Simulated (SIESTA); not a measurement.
# SiO2 in SIESTA: the effect of dispersion

The system is SiO2.

```xyz
12
Lattice="8.2771 0.0000 0.0000 0.0000 4.4043 2.4810 0.0000 -4.4043 2.4810" Properties=species:S:1:pos:R:3 pbc="T T T"
Si    0.5187    1.4465    2.4589
Si    4.6573   -1.4465    2.4589
Si    3.6198    1.4465    2.4589
Si    7.7583   -1.4465    2.4589
O     7.9185    1.9088    3.7283
O     4.1385    0.0000    1.9679
O     0.3586   -1.9088    3.7283
O     6.2078   -1.3758    2.8908
O     3.7800   -1.9088    3.7283
O     2.0693    1.3758    2.8908
O     4.4971    1.9088    3.7283
O     0.0000    0.0000    1.9679
```

The cell comes from a database or a generator and needn't be the stable form of this composition.

Alike in all runs:

```yaml
Program: SIESTA 5.4.2
Task: single point
Functional: PBE
Potentials_or_basis: PseudoDojo 0.4 standard (PBE files)
Basis: DZP (energy shift 0.003 Ry)
Grid_cutoff: 800 Ry
Energy_shift: 0.003 Ry
k_mesh: 4 × 6 × 6
Occupations: fermi-dirac, width 0.05 eV
Spin: no spin polarisation
```

```csv
dispersion,largest force (eV/Å)
none,0.64
D3,?
D3(BJ),0.65
D4,0.65
```

Question: What does the run with dispersion D3 give?

Answer: Largest force 0.66 eV/Å.

Wall times with 12 atoms in the input: PBE+D3(BJ) single point, 3.6 min; PBE+D4 single point, 3.8 min; PBE single point, 4.4 min; PBE+D3 single point, 4.6 min. They ran on one thread of AMD EPYC 7R43 (Zen 3). Each time covers all that its run computed. The hosts were shared, so the times are rough.
